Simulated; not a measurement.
A relaxation computed with an electronic-structure code, from input to last step.

```yaml
crystal:
  lattice:
    - [6.4211062352, 0.0, 0.0]
    - [-3.2105531176, 5.5608411201, 0.0]
    - [0.0, 0.0, 11.3755108527]
  atoms:
    - { symbol: Rb, position: [0.0, 0.0, 0.25] }
    - { symbol: Rb, position: [0.0, 0.0, 0.75] }
    - { symbol: Rb, position: [0.3333333333, 0.6666666667, 0.5805972414] }
    - { symbol: Rb, position: [0.6666666667, 0.3333333333, 0.0805972414] }
    - { symbol: Rb, position: [0.6666666667, 0.3333333333, 0.4194027586] }
    - { symbol: Rb, position: [0.3333333333, 0.6666666667, 0.9194027586] }
    - { symbol: Sb, position: [0.3333333333, 0.6666666667, 0.25] }
    - { symbol: Sb, position: [0.6666666667, 0.3333333333, 0.75] }
basis:
  ecutwfc: 420
kpoints:
  mp_grid: { grid: [6, 6, 4] }
hamiltonian:
  xc: lda
scf:
  occupations: { method: gaussian, width: 0.01 }
output:
  forces: true
  stress: true
  eigenvalues: true
relax:
  adjacent_minimum: "off"
  f_tol: 0.005
  max_steps: 50
  cell: { stress_tol: 0.05 }
```

```bash
dft run input.yaml --threads 2 --pin off --max-ram 5120MiB --backend cpu --events-out ev --progress --plain --runs-dir out
```

The calculation used DFT LDA, scalar-relativistic, plane waves, PAW.

Of 6 frames 6 are shown, positions in Å and forces in eV/Å; the SCF threshold varies from step to step. Steps run on the plane waves of an earlier cell, with a Pulay correction in the pressure. The basis is chosen afresh for the last frame, the zero of the energies, and at times for earlier ones too; energy and pressure step there, also at an unchanged geometry.

```xyz
8
Lattice="6.4211 0.0000 0.0000 -3.2106 5.5608 0.0000 0.0000 0.0000 11.3755" Properties=species:S:1:pos:R:3:forces:R:3 pbc="T T T" step=1 free_energy_over_end_meV_per_atom=29.63 pressure_GPa=-1.32
Rb    0.0000    0.0000    2.8439    0.0000    0.0000    0.0000
Rb    0.0000    0.0000    8.5316    0.0000    0.0000    0.0000
Rb    0.0000    3.7072    6.6046    0.0000    0.0000    0.0002
Rb    3.2106    1.8536    0.9168    0.0000    0.0000    0.0002
Rb    3.2106    1.8536    4.7709    0.0000    0.0000   -0.0002
Rb    0.0000    3.7072   10.4587    0.0000    0.0000   -0.0002
Sb    0.0000    3.7072    2.8439    0.0000    0.0000    0.0000
Sb    3.2106    1.8536    8.5316    0.0000    0.0000    0.0000
8
Lattice="6.3286 0.0000 0.0000 -3.1643 5.4807 0.0000 0.0000 0.0000 11.1849" Properties=species:S:1:pos:R:3:forces:R:3 pbc="T T T" step=2 free_energy_over_end_meV_per_atom=13.50 pressure_GPa=-0.94
Rb    0.0000    0.0000    2.7962    0.0000    0.0000    0.0000
Rb    0.0000    0.0000    8.3887    0.0000    0.0000    0.0000
Rb    0.0000    3.6538    6.4833    0.0000    0.0000    0.0412
Rb    3.1643    1.8269    0.8909    0.0000    0.0000    0.0412
Rb    3.1643    1.8269    4.7016    0.0000    0.0000   -0.0412
Rb    0.0000    3.6538   10.2940    0.0000    0.0000   -0.0412
Sb    0.0000    3.6538    2.7962    0.0000    0.0000    0.0000
Sb    3.1643    1.8269    8.3887    0.0000    0.0000    0.0000
8
Lattice="6.1019 0.0000 0.0000 -3.0509 5.2844 0.0000 0.0000 0.0000 10.7550" Properties=species:S:1:pos:R:3:forces:R:3 pbc="T T T" step=3 free_energy_over_end_meV_per_atom=0.75 pressure_GPa=0.32
Rb    0.0000    0.0000    2.6887    0.0000    0.0000    0.0000
Rb    0.0000    0.0000    8.0662    0.0000    0.0000    0.0000
Rb    0.0000    3.5229    6.2823    0.0000    0.0000   -0.0057
Rb    3.0509    1.7615    0.9048    0.0000    0.0000   -0.0057
Rb    3.0509    1.7615    4.4727    0.0000    0.0000    0.0057
Rb    0.0000    3.5229    9.8502    0.0000    0.0000    0.0057
Sb    0.0000    3.5229    2.6887    0.0000    0.0000    0.0000
Sb    3.0509    1.7615    8.0662    0.0000    0.0000    0.0000
8
Lattice="6.1553 0.0000 0.0000 -3.0776 5.3306 0.0000 0.0000 0.0000 10.8615" Properties=species:S:1:pos:R:3:forces:R:3 pbc="T T T" step=4 free_energy_over_end_meV_per_atom=-0.19 pressure_GPa=-0.05
Rb    0.0000    0.0000    2.7154    0.0000    0.0000    0.0000
Rb    0.0000    0.0000    8.1462    0.0000    0.0000    0.0000
Rb    0.0000    3.5538    6.3366    0.0000    0.0000    0.0008
Rb    3.0776    1.7769    0.9059    0.0000    0.0000    0.0008
Rb    3.0776    1.7769    4.5249    0.0000    0.0000   -0.0008
Rb    0.0000    3.5538    9.9557    0.0000    0.0000   -0.0008
Sb    0.0000    3.5538    2.7154    0.0000    0.0000    0.0000
Sb    3.0776    1.7769    8.1462    0.0000    0.0000    0.0000
8
Lattice="6.1472 0.0000 0.0000 -3.0736 5.3236 0.0000 0.0000 0.0000 10.8495" Properties=species:S:1:pos:R:3:forces:R:3 pbc="T T T" step=5 free_energy_over_end_meV_per_atom=-0.23 pressure_GPa=0.00
Rb    0.0000    0.0000    2.7124    0.0000    0.0000    0.0000
Rb    0.0000    0.0000    8.1372    0.0000    0.0000    0.0000
Rb    0.0000    3.5491    6.3306    0.0000    0.0000    0.0003
Rb    3.0736    1.7745    0.9058    0.0000    0.0000    0.0003
Rb    3.0736    1.7745    4.5190    0.0000    0.0000   -0.0003
Rb    0.0000    3.5491    9.9437    0.0000    0.0000   -0.0003
Sb    0.0000    3.5491    2.7124    0.0000    0.0000    0.0000
Sb    3.0736    1.7745    8.1372    0.0000    0.0000    0.0000
8
Lattice="6.1472 0.0000 0.0000 -3.0736 5.3236 0.0000 0.0000 0.0000 10.8495" Properties=species:S:1:pos:R:3:forces:R:3 pbc="T T T" step=6 free_energy_over_end_meV_per_atom=0.00 pressure_GPa=0.00
Rb    0.0000    0.0000    2.7124    0.0000    0.0000    0.0000
Rb    0.0000    0.0000    8.1372    0.0000    0.0000    0.0000
Rb    0.0000    3.5491    6.3306    0.0000    0.0000    0.0003
Rb    3.0736    1.7745    0.9058    0.0000    0.0000    0.0003
Rb    3.0736    1.7745    4.5190    0.0000    0.0000   -0.0003
Rb    0.0000    3.5491    9.9437    0.0000    0.0000   -0.0003
Sb    0.0000    3.5491    2.7124    0.0000    0.0000    0.0000
Sb    3.0736    1.7745    8.1372    0.0000    0.0000    0.0000
```

Time: 80 s on 2 threads of Arm Neoverse V1, with other jobs on the host, peak memory 0.76 GiB.